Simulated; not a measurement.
BaO, DFT, PBE, all-electron LAPW, scalar-relativistic, run on 1 thread of AMD EPYC 7R43 64-Core Processor (Zen 3) on a shared host.

The cell is COD entry 5910030, as deposited and not checked against the literature; nothing was relaxed. It differs from other determinations. The listed cell was then made from it by scaling, straining or moving an atom.

Command: `dft run input.yaml --threads 1 --pin off --max-ram 3072MiB --backend cpu --events-out ev --progress --plain --runs-dir out`

```yaml
crystal:
  lattice:
    - [-0.0825, 2.70875, 2.70875]
    - [2.70875, -0.0825, 2.70875]
    - [2.70875, 2.70875, -0.0825]
  atoms:
    - { symbol: Ba, position: [0.0, 0.0, 0.0] }
    - { symbol: O, position: [0.5, 0.5, 0.5] }
kpoints:
  mp_grid: { grid: [8, 8, 8] }
  band_path:
    path:
      - [0.0, 0.0, 0.0]
      - [0.5, 0.5, 0.5]
      - [0.2579113083, 0.5, 0.7420886917]
      - [-0.2579113083, 0.2579113083, 0.5]
      - [0.0, 0.0, 0.5]
      - [0.0, 0.0, 0.0]
      - [-0.3789556542, 0.0, 0.3789556542]
      - [0.0, 0.3789556542, 0.6210443458]
      - [0.0, 0.5, 0.5]
    npoints: 5
scf:
  occupations: { method: fermi_dirac, width: 0.02 }
hamiltonian:
  xc: pbe
  pseudopotentials: { kind: all_electron, lapw: { basis_error: 0.0005 } }
output:
  forces: true
  stress: true
  eigenvalues: true
```

Q: How large is the problem that the program sets up?

A: 65 irreducible k-points, 307 plane waves at Γ, 21 bands.

Q: About how long does it take, and how much memory does it use?

A: 24 s of wall time for 9 SCF iterations, with a peak of 0.36 GiB. Times on shared machines scatter by tens of per cent.
